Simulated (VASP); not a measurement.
# CsBr (Pm-3m) in VASP: a series of runs

The runs below take CsBr through single point, with PBE.

Everything below comes from runs of VASP 6.6.1. Logs are shortened: lines on timing, memory, paths and dates and some standing lists are left out, and cuts for length are marked.

**1. The structure**

Symmetry: Pm-3m, No. 221, cubic system. The conventional cell has a = 4.326 Å, b = 4.326 Å, c = 4.326 Å, α = 90.00°, β = 90.00°, γ = 90.00°. Cs (site symmetry m-3m) is surrounded by 8 Br at 3.75 Å. Br (site symmetry m-3m) is surrounded by 8 Cs at 3.75 Å.

The cell comes from a database or a generator and needn't be the stable form of this composition.

**2. Single point, PBE**

File INCAR:

```
SYSTEM = CsBr
PREC     = Accurate       ! precision mode
ENCUT    = 400            ! plane-wave cutoff, eV
EDIFF    = 1E-6           ! SCF threshold, eV
ISMEAR   = 0              ! smearing method
SIGMA    = 0.05           ! smearing width, eV
LREAL    = .FALSE.        ! projectors in reciprocal space
LASPH    = .TRUE.         ! aspherical terms in the spheres
NELM     = 100            ! most SCF steps
ALGO     = Normal         ! electronic algorithm
ISIF     = 2              ! what is computed and relaxed
LWAVE    = .FALSE.        ! write WAVECAR
LCHARG   = .FALSE.        ! write CHGCAR
GGA      = PE             ! functional
ADDGRID  = .FALSE.
```

File KPOINTS:

```
regular mesh
0
G
  3 3 3
  0 0 0
```

File POSCAR:

```
CsBr
1.0
    4.3256222200      0.0000000000      0.0000000000
    0.0000000000      4.3256222200      0.0000000000
    0.0000000000      0.0000000000      4.3256222200
Cs Br
1 1
Direct
    0.0000000000      0.0000000000      0.0000000000
    0.5000000000      0.5000000000      0.5000000000
```

Potentials or basis: VASP PAW PBE potentials, release 64 (Cs_sv, Br).

On the command line:

```bash
$ cat potpaw_PBE.64/Cs_sv/POTCAR potpaw_PBE.64/Br/POTCAR > POTCAR
$ mpirun -np 1 vasp_std > vasp.out
```

OUTCAR:

```text
SYSTEM = CsBr
   PREC = Accurate
   ENCUT = 400
   EDIFF = 1E-6
   ISMEAR = 0
   LREAL = .FALSE.
   LASPH = .TRUE.
   NELM = 100
   ISIF = 2
   GGA = PE

 Found      4 irreducible k-points:

 Following reciprocal coordinates:
            Coordinates               Weight
  0.000000  0.000000  0.000000      1.000000
  0.333333  0.000000  0.000000      6.000000
  0.333333  0.333333  0.000000     12.000000
  0.333333  0.333333  0.333333      8.000000
   k-points           NKPTS =      4   k-points in BZ     NKDIM =      4   number of bands    NBANDS=     12
   number of dos      NEDOS =    301   number of ions     NIONS =      2
   total plane-waves  NPLWV =  21952
   dimension x,y,z NGX =    28 NGY =   28 NGZ =   28
   dimension x,y,z NGXF=    56 NGYF=   56 NGZF=   56
   ions per type =               1   1
   NGX,Y,Z   is equivalent  to a cutoff of  10.76, 10.76, 10.76 a.u.
   NGXF,Y,Z  is equivalent  to a cutoff of  21.52, 21.52, 21.52 a.u.
 SYSTEM =  CsBr
   PREC   = accura    normal or accurate (medium, high low for compatibility)
   ISTART =      0    job   : 0-new  1-cont  2-samecut
   ICHARG =      2    charge: 1-file 2-atom 10-const
   ISPIN  =      1    spin polarized calculation?
   LNONCOLLINEAR =      F non collinear calculations
   LSORBIT =      F    spin-orbit coupling
   LASPH  =      T    aspherical Exc in radial PAW
   ENCUT  =  400.0 eV  29.40 Ry    5.42 a.u.   7.05  7.05  7.05*2*pi/ulx,y,z
   NELM   =    100;   NELMIN=  2; NELMDL= -5     # of ELM steps
   EDIFF  = 0.1E-05   stopping-criterion for ELM
   LREAL  =      F    real-space projection
   EDIFFG = 0.1E-04   stopping-criterion for IOM
   NSW    =      0    number of steps for IOM
   IBRION =     -1    ionic relax: 0-MD 1-quasi-New 2-CG
   NFREE  =      0    steps in history (QN), initial steepest desc. (CG)
   ISIF   =      2    stress and relaxation
   ISYM   =      2    0-nonsym 1-usesym 2-fastsym
   POTIM  = 0.5000    time-step for ionic-motion
   TEBEG  =    0.0;   TEEND  =   0.0 temperature during run
   PSTRESS=    0.0 pullay stress
   NELECT =      16.0000    total number of electrons
   NUPDOWN=      -1.0000    fix difference up-down
   EMIN   =  10.00;   EMAX   =-10.00  energy-range for DOS
   EFERMI =   0.00;   METHOD = LEGACY
   ISMEAR =     0;   SIGMA  =   0.05  broadening in eV -4-tet -1-fermi 0-gaus
   EFERMI_NEDOS =   21; number of points for ismear=-14 and -15
   IALGO  =     38    algorithm
   IMIX   =      4    mixing-type and parameters
     AMIX     =   0.40;   BMIX     =  1.00
     AMIX_MAG =   1.60;   BMIX_MAG =  1.00
  volume/ion in A,a.u.               =      40.47       273.09
  Fermi-wavevector in a.u.,A,eV,Ry     =   0.953673  1.802181 12.374397  0.909493
  Thomas-Fermi vector in A             =   2.082350
   LORBIT       =      0    0 simple, 1 ext, 2 COOP (PROOUT), +10 PAW based schemes
   GGA     = PE    functional components
   LHFCALC =     F    Hartree Fock is set to
   AEXX    =    0.0000 exact exchange contribution
   IVDW    =     0    specifies the selected vdW correction
   LEPSILON=     F    determine dielectric tensor
   LRPA    =     F    only Hartree local field effects (RPA)
 non-spin polarized calculation
 Gauss-broadening in eV      SIGMA  =   0.05
  energy-cutoff  :      400.00
  volume of cell :       80.94
 maximum number of plane-waves:      1478
   NGX = 15   NGY = 15   NGZ = 15

 number of electron      16.0000003 magnetization

 Free energy of the ion-electron system (eV)
  ---------------------------------------------------
  ext. energy  EPLUGINS =         0.00000000
  ---------------------------------------------------
  free energy    TOTEN  =        -6.00649787 eV

  energy without entropy =       -6.00649787  energy(sigma->0) =       -6.00649787

 E-fermi :  -0.2052     XC(G=0):  -7.9497

 val. band max:       -0.4291602164   @ k =   0.0000   0.0000   0.0000
 cond. band min:       3.9822709557   @ k =   0.0000   0.0000   0.0000
 fundamental gap:      4.4114311721
 Fermi energy:        -0.2051567935

 k-point     1 :       0.0000    0.0000    0.0000
  band No.  band energies     occupation
      1     -20.2523      2.00000
      2     -12.7550      2.00000
      3      -6.8575      2.00000
      4      -6.8575      2.00000
      5      -6.8575      2.00000
      6      -0.4292      2.00000
      7      -0.4292      2.00000
      8      -0.4292      2.00000
      9       3.9823      0.00000
     10       4.5088      0.00000
     11       4.5088      0.00000
     12       8.6012      0.00000

 k-point     2 :       0.3333    0.0000    0.0000
  band No.  band energies     occupation
      1     -20.2167      2.00000
      2     -12.7632      2.00000
      3      -7.1380      2.00000
      4      -6.7864      2.00000
      5      -6.7864      2.00000
      6      -1.4366      2.00000
      7      -0.5700      2.00000
      8      -0.5700      2.00000
      9       5.1373      0.00000
     10       5.9299      0.00000
     11       6.4087      0.00000
     12       8.3290      0.00000

 k-point     3 :       0.3333    0.3333    0.0000
  band No.  band energies     occupation
      1     -20.1847      2.00000
      2     -12.7056      2.00000
      3      -7.2731      2.00000
      4      -7.1739      2.00000
      5      -6.7347      2.00000
      6      -1.1816      2.00000
      7      -0.8864      2.00000
      8      -0.4963      2.00000
      9       5.1971      0.00000
     10       5.6465      0.00000
     11       7.1061      0.00000
     12       7.7219      0.00000

 k-point     4 :       0.3333    0.3333    0.3333
  band No.  band energies     occupation
      1     -20.1546      2.00000
      2     -12.6459      2.00000
      3      -7.1745      2.00000
      4      -7.1626      2.00000
      5      -7.1626      2.00000
      6      -1.2257      2.00000
      7      -1.2257      2.00000
      8      -1.0189      2.00000
      9       6.2871      0.00000
     10       7.1749      0.00000
     11       7.1749      0.00000
     12       7.6328      0.00000

------------------------ aborting loop because EDIFF is reached ----------------------------------------

  FORCE on cell =-STRESS in cart. coord.  units (eV):
  Direction    XX          YY          ZZ          XY          YZ          ZX
  --------------------------------------------------------------------------------------
  -------------------------------------------------------------------------------------
  Total        0.3383891      0.3383891      0.3383891      0.0000000     -0.0000000      0.0000000
  in kB        6.6985564      6.6985564      6.6985564      0.0000000     -0.0000000      0.0000000
  external PRESSURE =       6.6985564 kB  Pullay stress =       0.0000000 kB

 VOLUME and BASIS-vectors are now :
 -----------------------------------------------------------------------------
  energy-cutoff  :      400.00
  volume of cell :       80.94
      direct lattice vectors                 reciprocal lattice vectors
     4.325622220  0.000000000  0.000000000     0.231180614  0.000000000  0.000000000
     0.000000000  4.325622220  0.000000000     0.000000000  0.231180614  0.000000000
     0.000000000  0.000000000  4.325622220     0.000000000  0.000000000  0.231180614

 POSITION                                       TOTAL-FORCE (eV/Angst)
 -----------------------------------------------------------------------------------
      0.00000      0.00000      0.00000         0.000000      0.000000      0.000000
      2.16281      2.16281      2.16281         0.000000      0.000000      0.000000
 -----------------------------------------------------------------------------------
    total drift:                                0.000000      0.000000      0.000000

  FREE ENERGIE OF THE ION-ELECTRON SYSTEM (eV)
  ---------------------------------------------------
  free  energy   TOTEN  =        -6.0064978677 eV

  energy  without entropy=       -6.0064978677  energy(sigma->0) =       -6.00649787
```

Run time: 4.1 s. Hardware: 1 thread of AMD EPYC 7R13 (Zen 3), shared host; peak memory 0.12 GiB.

These settings aren't checked as converged: the numbers below hold their error.

Results:

```yaml
Free_energy: -6.0065 eV
Pressure: 0.7 GPa
Band_gap_on_the_k_mesh: 4.41 eV, direct
```

Caveat: the k mesh is coarse (spacing up to 0.48 Å⁻¹), so the values aren't converged; spin-orbit coupling is left out, which moves the levels of the heavy elements.

**3. Single point, PBE**

INCAR: that of step 2 with these lines changed.

```diff
@@ -2,3 +2,3 @@
 PREC     = Accurate       ! precision mode
-ENCUT    = 400            ! plane-wave cutoff, eV
+ENCUT    = 500            ! plane-wave cutoff, eV
 EDIFF    = 1E-6           ! SCF threshold, eV
```

KPOINTS is that of step 2.

POSCAR is that of step 2.

Potentials or basis: VASP PAW PBE potentials, release 64 (Cs_sv, Br).

On the command line:

```bash
$ cat potpaw_PBE.64/Cs_sv/POTCAR potpaw_PBE.64/Br/POTCAR > POTCAR
$ mpirun -np 1 vasp_std > vasp.out
```

Run time: 6 s. Hardware: 1 thread of AMD EPYC 7R13 (Zen 3), shared host; peak memory 0.14 GiB.

These settings aren't checked as converged: the numbers below hold their error.

Results:

```yaml
Free_energy: -6.0069 eV
Pressure: 0.7 GPa
Band_gap_on_the_k_mesh: 4.41 eV, direct
```

Caveat: the k mesh is coarse (spacing up to 0.48 Å⁻¹), so the values aren't converged; spin-orbit coupling is left out, which moves the levels of the heavy elements.

**4. Single point, PBE**

INCAR: that of step 3 with these lines changed.

```diff
@@ -2,3 +2,3 @@
 PREC     = Accurate       ! precision mode
-ENCUT    = 500            ! plane-wave cutoff, eV
+ENCUT    = 300            ! plane-wave cutoff, eV
 EDIFF    = 1E-6           ! SCF threshold, eV
```

File KPOINTS:

```
regular mesh
0
G
  4 4 4
  0 0 0
```

POSCAR is that of step 3.

On the command line:

```bash
$ cat potpaw_PBE.64/Cs_sv/POTCAR potpaw_PBE.64/Br/POTCAR > POTCAR
$ mpirun -np 1 vasp_std > vasp.out
```

Run time: 6.2 s. Hardware: 1 thread of AMD EPYC 7R13 (Zen 3), shared host; peak memory 0.1 GiB.

These settings aren't checked as converged: the numbers below hold their error.

What came out:

| Quantity | Value |
| --- | --- |
| Free energy | -6.0160 eV |
| Pressure | 0.6 GPa |
| Band gap on the k mesh | 4.41 eV, indirect (least direct gap 4.42 eV) |

Caveat: spin-orbit coupling is left out, which moves the levels of the heavy elements.

**5. Single point, PBE**

INCAR: that of step 4 with these lines changed.

```diff
@@ -2,3 +2,3 @@
 PREC     = Accurate       ! precision mode
-ENCUT    = 300            ! plane-wave cutoff, eV
+ENCUT    = 200            ! plane-wave cutoff, eV
 EDIFF    = 1E-6           ! SCF threshold, eV
```

File KPOINTS:

```
regular mesh
0
G
  5 5 5
  0 0 0
```

POSCAR is that of step 4.

Potentials or basis: VASP PAW PBE potentials, release 64 (Cs_sv, Br).

On the command line:

```bash
$ cat potpaw_PBE.64/Cs_sv/POTCAR potpaw_PBE.64/Br/POTCAR > POTCAR
$ mpirun -np 1 vasp_std > vasp.out
```

OUTCAR:

```text
SYSTEM = CsBr
   PREC = Accurate
   ENCUT = 200
   EDIFF = 1E-6
   ISMEAR = 0
   LREAL = .FALSE.
   LASPH = .TRUE.
   NELM = 100
   ISIF = 2
   GGA = PE

 Found     10 irreducible k-points:

 Following reciprocal coordinates:
            Coordinates               Weight
  0.000000  0.000000  0.000000      1.000000
  0.200000  0.000000  0.000000      6.000000
  0.400000  0.000000  0.000000      6.000000
  0.200000  0.200000  0.000000     12.000000
  0.400000  0.200000  0.000000     24.000000
  0.400000  0.400000  0.000000     12.000000
   k-points           NKPTS =     10   k-points in BZ     NKDIM =     10   number of bands    NBANDS=     12
[... 170 lines left out ...]
  --------------------------------------------------------------------------------------
  -------------------------------------------------------------------------------------
  Total       -0.2326582     -0.2326582     -0.2326582      0.0000000      0.0000000     -0.0000000
  in kB       -4.6055675     -4.6055675     -4.6055675      0.0000000      0.0000000     -0.0000000
  external PRESSURE =      -4.6055675 kB  Pullay stress =       0.0000000 kB

 VOLUME and BASIS-vectors are now :
 -----------------------------------------------------------------------------
  energy-cutoff  :      200.00
  volume of cell :       80.94
      direct lattice vectors                 reciprocal lattice vectors
     4.325622220  0.000000000  0.000000000     0.231180614  0.000000000  0.000000000
     0.000000000  4.325622220  0.000000000     0.000000000  0.231180614  0.000000000
     0.000000000  0.000000000  4.325622220     0.000000000  0.000000000  0.231180614

 POSITION                                       TOTAL-FORCE (eV/Angst)
 -----------------------------------------------------------------------------------
      0.00000      0.00000      0.00000         0.000000      0.000000      0.000000
      2.16281      2.16281      2.16281         0.000000      0.000000      0.000000
 -----------------------------------------------------------------------------------
    total drift:                                0.000000      0.000000      0.000000

  FREE ENERGIE OF THE ION-ELECTRON SYSTEM (eV)
  ---------------------------------------------------
  free  energy   TOTEN  =        -6.0073787570 eV

  energy  without entropy=       -6.0073787570  energy(sigma->0) =       -6.00737876
```

Wall time 4.2 s (1 thread of AMD EPYC 7R13 (Zen 3), shared host); peak memory 0.09 GiB.

The run converged, but a check on its numbers failed (symmetry, net force, bounds or a known fault of this set-up), so they aren't taken as properties of the crystal.

Caveat: the cutoff lies under the usual one of these potentials, so the numbers hold a large basis-set error; spin-orbit coupling is left out, which moves the levels of the heavy elements.

**6. For comparison**

An earlier run on the cell as given: functional PBE; potentials or basis VASP PAW PBE potentials, release 64 (Cs_sv, Br); cutoff 520 eV; k mesh 6 × 6 × 6; occupations fermi-dirac, width 0.05 eV; no spin polarisation.

- Pressure: 0.6 GPa
- Band gap on the k mesh: 4.41 eV, indirect (least direct gap 4.42 eV)
